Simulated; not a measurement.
Na in its lowest state found on the top face of a (110) slab of Al2Ru (I4/mmm (No. 139)), 4 planes, outer planes Al2Ru (top) and Al2Ru (bottom); 1 a cell of 18.64 Å², its atoms last:

```
CELL_PARAMETERS angstrom
4.41492 0.00000 0.00000
-2.20746 4.22249 0.00000
0.00000 0.00000 25.62238
ATOMIC_POSITIONS crystal
Al 0.84091 0.68181 0.33174
Al 0.15909 0.31819 0.33174
Ru 0.50000 0.00000 0.33174
Al 0.34091 0.68181 0.41789
Al 0.65909 0.31819 0.41789
Ru 0.00000 0.00000 0.41789
Al 0.84099 0.68200 0.50463
Al 0.15899 0.31800 0.50463
Ru 0.49998 0.00000 0.50251
Al 0.34111 0.68290 0.59372
Al 0.65822 0.31710 0.59372
Ru 0.99983 0.00000 0.58630
Na 0.99739 0.00000 0.69256
```

These are results of DFT r2SCAN, scalar-relativistic, plane waves, PAW, not measurements. Settings: cutoff 500 eV, Γ-centred mesh 7×7×1 on the computed 13-atom cell, Gaussian smearing of 0.10 eV; no spin polarisation. A dipole correction removes the field between periodic images along c.

The clean top face has a work function of 4.46 eV. Adsorption changes the slab's dipole along +c by Δp = +0.2366 e·Å a cell (+1.14 D an adsorbate).

Q: What change of work function does the Helmholtz equation give?

A: A sheet of dipoles makes a step in an electron's potential energy of −e·Δp/(ε0·A), and e/ε0 = 180.95 eV·Å for Δp in e·Å: −180.95 × (0.2366)/18.64 = -2.30 eV. This is the change of φ(top) − φ(bottom). If the bottom face is unmoved, φ(top) becomes 2.16 eV.

Q: How does that compare with the calculation?

A: φ(top) changes by -2.31 eV and φ(bottom) by -0.01 eV, so their difference changes by -2.30 eV. The bottom face hardly moves.

Q: What does the sign say about the electrons?

A: The change of dipole points out of the surface, so the work function falls. Electrons move towards the slab, or their spill-out is pushed back. Δp also holds the adsorbate's own dipole and the moves of the surface atoms, so it isn't a charge transfer alone.

Cost: 3 runs of about 28 core-minutes in all, on Intel Xeon 6975P-C (Granite Rapids) (shared hosts).